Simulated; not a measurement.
# Relaxation: Fe$_{2}$GeO$_{4}$

Input:

```yaml
crystal:
  lattice:
    - [0.0, 4.16513949, 4.16513949]
    - [4.16513949, 0.0, 4.16513949]
    - [4.16513949, 4.16513949, 0.0]
  atoms:
    - { symbol: Ge, position: [0.125, 0.125, 0.125], spin: 0.0 }
    - { symbol: Ge, position: [0.875, 0.875, 0.875], spin: 0.0 }
    - { symbol: Fe, position: [0.5, 0.5, 0.5], spin: 4.0 }
    - { symbol: Fe, position: [0.0, 0.5, 0.5], spin: 4.0 }
    - { symbol: Fe, position: [0.5, 0.5, 0.0], spin: -4.0 }
    - { symbol: Fe, position: [0.5, 0.0, 0.5], spin: -4.0 }
    - { symbol: O, position: [0.2466, 0.2466, 0.2466], spin: 0.0 }
    - { symbol: O, position: [0.2398, 0.7534, 0.7534], spin: 0.0 }
    - { symbol: O, position: [0.2466, 0.2466, 0.7602], spin: 0.0 }
    - { symbol: O, position: [0.7534, 0.2398, 0.7534], spin: 0.0 }
    - { symbol: O, position: [0.7602, 0.2466, 0.2466], spin: 0.0 }
    - { symbol: O, position: [0.7534, 0.7534, 0.7534], spin: 0.0 }
    - { symbol: O, position: [0.2466, 0.7602, 0.2466], spin: 0.0 }
    - { symbol: O, position: [0.7534, 0.7534, 0.2398], spin: 0.0 }
kpoints:
  mp_grid: { grid: [5, 5, 5], shift: [0, 0, 0] }
magnetization:
  spin_polarized: true
scf:
  occupations: { method: fermi_dirac }
  lower_state_search: "off"
hamiltonian:
  pseudopotentials: { kind: paw }
  xc: pbe
  hubbard:
    projectors: all-electron-ortho-atomic
    sites: [{ species: Fe, l: d, u_eff: 6.78 }]
basis:
  ecutwfc: 420
  fft_grid_basis: typed
relax:
  max_steps: 60
  cell: { p_target: 20.0 }
  f_tol: 0.03
output:
  forces: true
  stress: true
  eigenvalues: true
  bader: true
  populations: true
  elf: true
  write_potential: true
  volumetric_format: npy
  dos:
    e_range: [-12, 8]
    de: 0.05
    projected: { site_lists: { Fe: [Fe], Ge: [Ge], O: [O] } }
  write_density: true
checkpoint:
  read: saved_state
```

The command:

```bash
dft run input.yaml --threads 2 --pin off --max-ram 4096MiB --backend cpu --events-out ev --progress --plain --runs-dir out
```

Origin of the cell: a database entry, scaled a little.

The smearing width isn't typed, so it takes its default of 0.1 eV.

The saved state is a converged single point of the same cell, with its larger moments on Fe3 up, Fe4 up, Fe5 down, Fe6 down.

Steps («new basis» is an SCF on plane waves selected anew at the same cell):

```tsv
step	ΔH (meV/atom)	max force component (eV/Å)	P (GPa)	volume (Å³)	SCF iterations	step was
1	0.0	0.193	17.71	144.52	14	accepted
2	-2.1	0.078	19.62	143.22	6	accepted
3	-2.4	0.008	20.11	142.84	11	accepted
4	-2.4	0.009	20.13	142.83	12	accepted
5	-2.4	0.004	20.06	142.87	7	accepted
6	-2.4	0.002	20.00	142.90	12	accepted
7	-2.4	0.001	20.00	142.90	12	accepted
8	-1.9	0.001	19.93	142.90	6	new basis
9	-1.9	0.001	20.01	142.85	5	accepted
10	-1.9	0.001	20.00	142.85	12	new basis
```

Step 1, with forces in eV/Å:

```xyz
14
Lattice="0.000 4.165 4.165 4.165 0.000 4.165 4.165 4.165 0.000" Properties=species:S:1:pos:R:3:forces:R:3 pbc="T T T" step=1
Ge    1.041    1.041    1.041    0.000    0.000    0.000
Ge    7.289    7.289    7.289    0.000    0.000    0.000
Fe    4.165    4.165    4.165    0.000    0.000    0.000
Fe    4.165    2.083    2.083    0.000    0.000    0.000
Fe    2.083    2.083    4.165    0.000    0.000    0.000
Fe    2.083    4.165    2.083    0.000    0.000    0.000
O     2.054    2.054    2.054    0.193    0.190    0.190
O     6.276    4.137    4.137   -0.193    0.190    0.190
O     4.193    4.193    2.054   -0.193   -0.190    0.190
O     4.137    6.276    4.137    0.193   -0.190    0.190
O     2.054    4.193    4.193    0.193   -0.190   -0.190
O     6.276    6.276    6.276   -0.193   -0.190   -0.190
O     4.193    2.054    4.193   -0.193    0.190   -0.190
O     4.137    4.137    6.276    0.193    0.190   -0.190
```

Step 2, with forces in eV/Å:

```xyz
14
Lattice="0.000 4.154 4.154 4.149 0.000 4.154 4.149 4.154 0.000" Properties=species:S:1:pos:R:3:forces:R:3 pbc="T T T" step=2
Ge    1.037    1.039    1.039    0.000    0.000    0.000
Ge    7.261    7.270    7.270    0.000    0.000    0.000
Fe    4.149    4.154    4.154    0.000    0.000    0.000
Fe    4.149    2.077    2.077    0.000    0.000    0.000
Fe    2.075    2.077    4.154    0.000    0.000    0.000
Fe    2.075    4.154    2.077    0.000    0.000    0.000
O     2.049    2.053    2.053    0.078    0.077    0.077
O     6.249    4.130    4.130   -0.078    0.077    0.077
O     4.174    4.179    2.053   -0.078   -0.077    0.077
O     4.124    6.256    4.130    0.078   -0.077    0.077
O     2.049    4.179    4.179    0.078   -0.077   -0.077
O     6.249    6.256    6.256   -0.078   -0.077   -0.077
O     4.174    2.053    4.179   -0.078    0.077   -0.077
O     4.124    4.130    6.256    0.078    0.077   -0.077
```

Step 3, with forces in eV/Å:

```xyz
14
Lattice="0.000 4.153 4.153 4.142 0.000 4.153 4.142 4.153 0.000" Properties=species:S:1:pos:R:3:forces:R:3 pbc="T T T" step=3
Ge    1.035    1.038    1.038    0.000    0.000    0.000
Ge    7.248    7.267    7.267    0.000    0.000    0.000
Fe    4.142    4.153    4.153    0.000    0.000    0.000
Fe    4.142    2.076    2.076    0.000    0.000    0.000
Fe    2.071    2.076    4.153    0.000    0.000    0.000
Fe    2.071    4.153    2.076    0.000    0.000    0.000
O     2.047    2.055    2.055    0.008    0.006    0.006
O     6.236    4.131    4.131   -0.008    0.006    0.006
O     4.165    4.174    2.055   -0.007   -0.006    0.006
O     4.118    6.251    4.131    0.007   -0.006    0.006
O     2.047    4.174    4.174    0.008   -0.006   -0.006
O     6.236    6.251    6.251   -0.008   -0.006   -0.006
O     4.165    2.055    4.174   -0.007    0.006   -0.006
O     4.118    4.131    6.251    0.007    0.006   -0.006
```

Step 4, with forces in eV/Å:

```xyz
14
Lattice="0.000 4.154 4.154 4.138 0.000 4.154 4.138 4.154 0.000" Properties=species:S:1:pos:R:3:forces:R:3 pbc="T T T" step=4
Ge    1.035    1.039    1.039    0.000    0.000    0.000
Ge    7.242    7.270    7.270    0.000    0.000    0.000
Fe    4.138    4.154    4.154    0.000    0.000    0.000
Fe    4.138    2.077    2.077    0.000    0.000    0.000
Fe    2.069    2.077    4.154    0.000    0.000    0.000
Fe    2.069    4.154    2.077    0.000    0.000    0.000
O     2.046    2.055    2.055    0.005    0.009    0.009
O     6.231    4.132    4.132   -0.005    0.009    0.009
O     4.162    4.176    2.055   -0.006   -0.009    0.009
O     4.115    6.253    4.132    0.006   -0.009    0.009
O     2.046    4.176    4.176    0.005   -0.009   -0.009
O     6.231    6.253    6.253   -0.005   -0.009   -0.009
O     4.162    2.055    4.176   -0.006    0.009   -0.009
O     4.115    4.132    6.253    0.006    0.009   -0.009
```

Step 10, with forces in eV/Å:

```xyz
14
Lattice="0.000 4.156 4.156 4.135 0.000 4.156 4.135 4.156 0.000" Properties=species:S:1:pos:R:3:forces:R:3 pbc="T T T" step=10
Ge    1.034    1.039    1.039    0.000    0.000    0.000
Ge    7.236    7.273    7.273    0.000    0.000    0.000
Fe    4.135    4.156    4.156    0.000    0.000    0.000
Fe    4.135    2.078    2.078    0.000    0.000    0.000
Fe    2.067    2.078    4.156    0.000    0.000    0.000
Fe    2.067    4.156    2.078    0.000    0.000    0.000
O     2.043    2.057    2.057    0.000   -0.001   -0.001
O     6.227    4.135    4.135    0.000   -0.001   -0.001
O     4.159    4.177    2.057    0.000    0.001   -0.001
O     4.111    6.255    4.135    0.000    0.001   -0.001
O     2.043    4.177    4.177    0.000    0.001    0.001
O     6.227    6.255    6.255    0.000    0.001    0.001
O     4.159    2.057    4.177    0.000   -0.001    0.001
O     4.111    4.135    6.255    0.000   -0.001    0.001
```

| Quantity | Value |
| --- | --- |
| Enthalpy lowered by | 1.9 meV/atom |
| Volume change | -1.15 % |
| Final pressure | 20.00 GPa |
| Relaxation steps listed | 10 |
| Gap on the mesh | 2.56 eV |
| Site moments at the end (small spheres, which read low) | Fe3 +3.5, Fe4 +3.5, Fe5 -3.5, Fe6 -3.5 μB |
| Total moment | 0.00 μB |

Caveats: the magnetic state was chosen at the start cell and may not be the lowest after relaxing; the relaxation held the start's symmetry, so the end may be a saddle point.

The run took 9.5 min on 2 threads of Arm Neoverse V2 (shared host), peak memory 1 GiB, from a saved density.
